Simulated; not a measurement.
Space group P4/nmm:1 (No. 129). a = 3.573 Å, b = 3.573 Å, c = 8.274 Å, α = 90.00°, β = 90.00°, γ = 90.00°
```json
{"atom": "Hf", "site": "2c", "symmetry": "4mm", "x": "0.0000", "y": "0.5000", "z": "0.2552"}
{"atom": "Si", "site": "2a", "symmetry": "-4m2", "x": "0.0000", "y": "0.0000", "z": "0.0000"}
{"atom": "Se", "site": "2c", "symmetry": "4mm", "x": "0.0000", "y": "0.5000", "z": "0.6209"}
```

Equation of state of this HfSiSe structure (not necessarily the ground state), with shape and atoms relaxed at each volume where symmetry leaves them free. It has no gap at any of these volumes. All numbers below come from DFT PBEsol, scalar-relativistic, plane waves, PAW.

Plane waves to 420 eV, a k mesh through Γ of 10×10×4 on the computed 6-atom cell and Gaussian smearing (0.10 eV); no spin polarisation.

```tsv
V (Å³/atom)	E − E(largest V) (meV/atom)	P (GPa)
15.490	94.40	21.32
16.018	35.64	14.55
16.546	-2.53	8.83
17.074	-23.42	4.00
17.602	-29.90	0.01
18.130	-24.64	-3.03
18.658	-13.83	-3.45
19.362	0.00	-2.40
```

Q: Does one Birch–Murnaghan curve describe these points?

A: Not well: the fit leaves 1.40 meV/atom rms, which suggests a change of structure or state along the series.

Spin-orbit coupling is left out, which matters for the bands of heavy elements.

Wall times with 6 atoms in the input, where recorded: PBEsol cell relaxation, 1.9 min on 2 threads; PBEsol fixed-volume relaxation (4 runs), 96 s to 4.1 min each on one thread. They ran on Arm Neoverse V1. This isn't a like-for-like benchmark. The hosts were shared, so the times are rough. The program was a development build.
